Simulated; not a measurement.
# Gradients around a point defect in SnS with Se replacing S

Defect: Se replacing S, neutral cell, 54 atoms; a supercell of SnS (rock salt type, Fm-3m) built from an entry of the Crystallography Open Database (COD), with the ions relaxed around the defect (PBE).

```cif
data_Sn27SeS26
_symmetry_space_group_name_H-M 'Fm-3m'
_symmetry_Int_Tables_number 225
_cell_length_a 17.4000
_cell_length_b 17.4000
_cell_length_c 17.4000
_cell_angle_alpha 90.000
_cell_angle_beta 90.000
_cell_angle_gamma 90.000
loop_
_atom_site_label
_atom_site_type_symbol
_atom_site_symmetry_multiplicity
_atom_site_Wyckoff_symbol
_atom_site_fract_x
_atom_site_fract_y
_atom_site_fract_z
Sn1 Sn 32 f 0.1667 0.1667 0.1667
Sn3 Sn 24 e 0.5000 0.5000 0.1699
Sn5 Sn 48 i 0.5000 0.3332 0.3332
Sn14 Sn 4 b 0.5000 0.5000 0.5000
Se Se 4 a 0.0000 0.0000 0.0000
S29 S 48 h 0.1669 0.1669 0.0000
S32 S 32 f 0.3333 0.1667 0.1667
S42 S 24 e 0.5000 0.5000 0.3346
```

One atom of each set is listed; the run and its k-mesh use a cell of 54 atoms with edges of 12.30, 12.30, 12.30 Å.

Method: Kohn–Sham DFT, PBE, plane waves and PAW, scalar-relativistic, 420 eV cutoff, Γ-centred 2×2×2 k-points, Fermi–Dirac smearing 0.01 eV.

C_Q = eQV_zz/h, which is 24.18 MHz for Q = 1 b and V_zz = 10²¹ V/m²; η = (V_xx − V_yy)/V_zz.

Moments used: Q(33S) = -69.40 mb. A dash for C_Q marks nuclei without such a moment.

Problem. What gradients do the nuclei at and around the defect feel?

Solution. The run is not spin-polarised.

```json
{"site": "Se", "atoms alike": "1", "distance (Å)": "0.00", "to the next image (Å)": "12.30", "V_zz (10²¹ V/m²)": "0.00", "η": "–", "C_Q (MHz)": "–"}
{"site": "Sn3", "atoms alike": "6", "distance (Å)": "2.96", "to the next image (Å)": "10.43", "V_zz (10²¹ V/m²)": "-2.53", "η": "0.00", "C_Q (MHz)": "–"}
{"site": "S29", "atoms alike": "12", "distance (Å)": "4.11", "to the next image (Å)": "8.20", "V_zz (10²¹ V/m²)": "0.41", "η": "0.72", "C_Q (MHz)": "-0.680"}
{"site": "Sn1", "atoms alike": "8", "distance (Å)": "5.03", "to the next image (Å)": "8.70", "V_zz (10²¹ V/m²)": "0.024", "η": "0.00", "C_Q (MHz)": "–"}
{"site": "S42", "atoms alike": "6", "distance (Å)": "5.82", "to the next image (Å)": "9.16", "V_zz (10²¹ V/m²)": "0.36", "η": "0.00", "C_Q (MHz)": "-0.612"}
{"site": "Sn5", "atoms alike": "12", "distance (Å)": "6.48", "to the next image (Å)": "6.48", "V_zz (10²¹ V/m²)": "-0.12", "η": "0.83", "C_Q (MHz)": "–"}
{"site": "S32", "atoms alike": "8", "distance (Å)": "7.10", "to the next image (Å)": "7.10", "V_zz (10²¹ V/m²)": "-0.035", "η": "0.00", "C_Q (MHz)": "0.059"}
{"site": "Sn14", "atoms alike": "1", "distance (Å)": "8.70", "to the next image (Å)": "8.70", "V_zz (10²¹ V/m²)": "0.00", "η": "–", "C_Q (MHz)": "–"}
```

In the pure host every site is cubic and has no gradient, so all of these come from the defect and its images; values under about 0.05 can also be noise of the relaxation.

The impurity has 6 Sn at 2.96 Å.

The defect repeats with the cell of 54 atoms, so it feels its images. Sn5, S32 and Sn14 lie about as near to a second image as to the first, so V_zz and η there (zeros too) aren't those beside a lone defect. The relaxation keeps the site symmetry m-3m of the start, so the impurity can't leave its site; a start off the site could end lower. Without spin–orbit coupling (the program notes it for Sn) the gradients can shift by some per cent, and by up to a factor of two as the program warns. With a gap of 0.6 eV on this mesh, small gradients can still move by 0.1 × 10²¹ V/m² or more as the k-mesh gets denser.

The run behind this (54 atoms in its input) took 54 s of wall time on 4 threads of Intel Xeon 6975P-C (Granite Rapids), with a peak memory of 6.6 GiB. Command: `dft run input.yaml --threads 4 --pin off --max-ram 8192MiB --backend cpu --events-out ev --progress --plain --runs-dir out`. The machine was shared with other jobs. The program was a development build.
